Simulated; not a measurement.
SiO2 (Ama2) from a database of computed structures, relaxed with r2SCAN. The symmetry is Ama2 (No. 40, orthorhombic); conventional cell a = 8.296 Å, b = 8.790 Å, c = 4.977 Å, 15.12 Å³ an atom. Around Si lie 4 O at 1.61 Å; around O lie 2 Si at 1.61 Å.

4 runs of the program on this cell differ in the functional (and in the settings that go with it). Levels are in eV from each run's valence top; v1 is the last filled band, c1 the first empty one.

Run A, mean stress 0.0 GPa (compression positive):
```tsv
point	v2	v1	c1	c2
Γ	-0.11	0.00	7.56	10.09
Y	-0.42	-0.06	10.00	10.24
F₀	-0.68	-0.19	10.53	10.83
Z	-0.12	-0.12	8.43	8.43
```

Run B, mean stress 0.0 GPa (compression positive):
```tsv
point	v2	v1	c1	c2
Γ	-0.11	0.00	6.41	8.94
Y	-0.40	-0.06	8.83	9.07
F₀	-0.65	-0.19	9.35	9.66
Z	-0.11	-0.11	7.27	7.27
```

Run C, mean stress -0.1 GPa (compression positive):
```tsv
point	v2	v1	c1	c2
Γ	-0.11	0.00	8.32	10.87
Y	-0.42	-0.06	10.78	11.01
F₀	-0.68	-0.19	11.30	11.61
Z	-0.12	-0.12	9.20	9.20
```

Run D, mean stress +4.4 GPa (compression positive):
```tsv
point	v2	v1	c1	c2
Γ	-0.11	0.00	5.79	8.11
Y	-0.40	-0.06	8.07	8.48
F₀	-0.64	-0.18	8.71	8.86
Z	-0.11	-0.11	6.64	6.64
```

**Question.** Match the runs to PBE, r2SCAN, HSE06, PBE0.

**Answer.** A is HSE06, B is r2SCAN, C is PBE0, D is PBE. In order of the gap: PBE 5.79, r2SCAN 6.41, HSE06 7.56, PBE0 8.32 eV.

(Simulation; spin polarisation is off.)

The program warns that its thresholds are loose for a hybrid's stress.

The meshes of the hybrids are coarse, so their gaps aren't converged to the digits shown.

Wall-clock times with 12 atoms in the input: PBE band structure, 2.6 s; r2SCAN single point, 3 s; r2SCAN relaxation, 6.1 s; PBE relaxation, 11 s; HSE06 single point, 28 s; PBE0 single point, 32 s. They ran on one NVIDIA H100 GPU, with 2 threads of AMD EPYC 7R13 (Zen 3). This isn't a like-for-like benchmark. The hosts were shared with other jobs. The program was a development build.
